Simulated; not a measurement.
# A series in volume per atom on SnSb

All results are calculated. Periodic Kohn-Sham DFT of a crystal at fixed atoms; pressure and stress are positive in compression; the energy is the free energy less that of spherical unpolarised free atoms; site moments are those in the method's own spheres, positive along +z.

Cell of the first row (space group R-3m, No. 166):
```
CELL_PARAMETERS angstrom
2.11690 1.22220 3.51320
-2.11690 1.22220 3.51320
0.00000 -2.44440 3.51320
ATOMIC_POSITIONS crystal
Sn 0.00000 0.00000 0.00000
Sb 0.50000 0.50000 0.50000
```

Settings of every row: method all-electron LAPW; functional PBE; relativity scalar; k mesh 12x12x12; filling fermi-dirac; smearing width 0.05 eV; basis error target 0.5 meV/atom; nucleus gaussian.

Atom start moment: 0 on all atoms.

Limits: no spin-orbit coupling on heavy atoms.

| row | volume per atom (Å³) | pressure (GPa) | energy less free atoms (eV/atom) |
| --- | --- | --- | --- |
| 1 | 27.269 | 5.207 | -3.938 |
| 2 | 27.986 | 3.359 | -3.9571 |
| 3 | 28.704 | 1.759 | -3.9685 |
| 4 | 29.421 | ? | ? |
| 5 | 30.139 | -0.825 | -3.9721 |

Question: what pressure and energy less free atoms should row 4 give?

Worked fit of pressure. Take u = (V_r/V)^(2/3) − 1 with V_r = 28.345 Å³ an atom, which is twice the finite (Eulerian) strain; such expansions in the strain, on which the Birch-Murnaghan equation of state is built, carry the rest volume and the bulk modulus. The shown rows have u = 0.02614, 0.00853, -0.00836, -0.04009. Least squares give pressure = 2.5312 + 94.977 × u + 281.15 × u² GPa; a straight line predicts inner rows, each left out in turn, worse (root mean square 0.19 against 0.0056 GPa). The rows lie off it by 0.001, -0.003, 0.002, 0.000. The pressure vanishes at u = -0.0292, or V = 29.63 Å³ an atom, and there the bulk modulus at fixed shape and fractions is B = −V dP/dV = (2/3)(1 + u) dP/du = 50.9 GPa. Letting shape and atoms relax would as a rule lower it, by much in layered, chain or molecular crystals. The withheld row has u = -0.02453, so the fit gives 2.5312 + 94.977 × (-0.02453) + 281.15 × (-0.02453)² = 0.371 GPa.

The calculation gave 0.373 GPa. The fit lies 0.002 GPa (0.033 % of the column's range) below it; its largest miss of a shown row is 0.003 GPa.

Worked fit of energy less free atoms. Take u = (V_r/V)^(2/3) − 1 with V_r = 28.345 Å³ an atom, which is twice the finite (Eulerian) strain; such expansions in the strain, on which the Birch-Murnaghan equation of state is built, carry the rest volume and the bulk modulus. The shown rows have u = 0.02614, 0.00853, -0.00836, -0.04009. Least squares give energy less free atoms = −3.96368 + 0.6772 × u + 11.66 × u² eV/atom; a straight line predicts inner rows, each left out in turn, worse (root mean square 0.008 against 8.2e-05 eV/atom). All shown rows lie on it to the printed digit. Its lowest point lies at u = -0.0290, or V = 29.63 Å³ an atom, and the curvature there gives the bulk modulus at fixed shape and fractions, B = (4/9)(1 + u)² E″(u)/V = 52.8 GPa. Letting shape and atoms relax would as a rule lower it, by much in layered, chain or molecular crystals. The withheld row has u = -0.02453, so the fit gives −3.96368 + 0.6772 × (-0.02453) + 11.66 × (-0.02453)² = -3.9733 eV/atom.

The calculation gave -3.9732 eV/atom. The fit lies 0.0001 eV/atom (0.28 % of the column's range) below it, one unit of the last digit.

Timing: 5 timed runs behind this (inputs of 2 atoms) took 59 to 71 s of wall time each (median 63 s), on one thread (processor not recorded). The program was a development build.
